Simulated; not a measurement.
Level of theory: DFT PBE, scalar-relativistic, plane waves, PAW. All cells share a 420 eV cutoff and Γ-centred k meshes spaced at most 0.3 Å⁻¹ (0.19 for metals, 2π included).

Temperature and zero-point effects are left out. The comparison covers the computed candidates alone. For metals, differences of a few meV/atom aren't resolved. Spin–orbit coupling is left out. No run is spin-polarised.

4 distinct structures were compared, and only named types are asked about.

Q: Which is lower for Bi3Rh, the BiF3 (D0_3) or the Cu3Au (L1_2) structure, and by how much?

A: The Cu3Au (L1_2) structure, by 36 meV/atom. It takes 26.0 Å³/atom against 25.8.

Q: Which is lower for Bi3Rh, the A15 or the Cu3Au (L1_2) structure, and by how much?

A: The Cu3Au (L1_2) structure, by 54 meV/atom. It takes 26.0 Å³/atom against 26.5.

Q: Which is lower for Bi3Rh, the A15 or the BiF3 (D0_3) structure, and by how much?

A: The BiF3 (D0_3) structure, by 17 meV/atom. It takes 25.8 Å³/atom against 26.5.

Time and hardware: 6 of the runs behind this (PBE cell relaxation) needed 10 s to 4.9 min of wall time each (median 49 s), on 1 to 4 threads of various Intel Xeon processors (where recorded). Some hosts were shared, so the times are rough. The program was a development build.
